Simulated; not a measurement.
# A series in volume scale on LaHg

Periodic Kohn-Sham DFT of a crystal at fixed atoms, scaled to volume_scale times the given cell; pressure positive in compression, energy less spherical unpolarised free atoms, largest_vzz the field gradient of largest size among the nuclei. The results are calculated, by an electronic-structure code.

The cell before it is scaled or strained (space group Pm-3m, No. 221):
```
LaHg
1.0
      3.8979     0.0000     0.0000
      0.0000     3.8979     0.0000
      0.0000     0.0000     3.8979
La Hg
1 1
Direct
  0.50000 0.50000 0.50000
  0.00000 0.00000 0.00000
```

Settings of every row: method frozen-core PAW; functional PBE; relativity scalar; k mesh 9x9x9; filling fermi-dirac; smearing width 0.05 eV; wave cutoff 420 eV; paw set soft_2.

Atom start moment: 0 on all atoms.

Limits: no spin-orbit coupling on heavy atoms; the cell comes from a prototype or a list of computed structures and needn't be the stable phase.

| row | volume scale | V (Å³/atom) | pressure (GPa) |
| --- | --- | --- | --- |
| 1 | 0.95 | 28.131 | 3.892 |
| 2 | 0.975 | 28.871 | 2.254 |
| 3 | 1 | 29.612 | 0.822 |
| 4 | 1.025 | 30.352 | ? |
| 5 | 1.05 | 31.092 | -1.525 |

Question: what pressure should row 4 give?

Worked fit of pressure. Take u = (V_r/V)^(2/3) − 1 with V_r = 29.241 Å³ an atom, which is twice the finite (Eulerian) strain; such expansions in the strain, on which the Birch-Murnaghan equation of state is built, carry the rest volume and the bulk modulus. The shown rows have u = 0.02614, 0.00853, -0.00837, -0.04009. Least squares give pressure = 1.5152 + 84.946 × u + 227.48 × u² GPa; a straight line predicts inner rows, each left out in turn, worse (root mean square 0.16 against 0.0048 GPa). The rows lie off it by 0.001, -0.002, 0.002, 0.000. The pressure vanishes at u = -0.0188, or V = 30.08 Å³ an atom, and there the bulk modulus at fixed shape and fractions is B = −V dP/dV = (2/3)(1 + u) dP/du = 50 GPa. The withheld row has u = -0.02455, so the fit gives 1.5152 + 84.946 × (-0.02455) + 227.48 × (-0.02455)² = -0.433 GPa.

The calculation gave -0.43 GPa. The fit lies 0.003 GPa (0.055 % of the column's range) below it; its largest miss of a shown row is 0.002 GPa.

Time and hardware: 5 timed runs behind this (inputs of 2 atoms) took 4.3 to 12 s of wall time each (median 4.6 s), on one thread of Arm Neoverse V2. Launch command: `dft run input.yaml --threads 1 --pin off --max-ram 2048MiB --backend cpu --events-out ev --progress --plain --runs-dir out`. The hosts were shared, and the program was a development build.
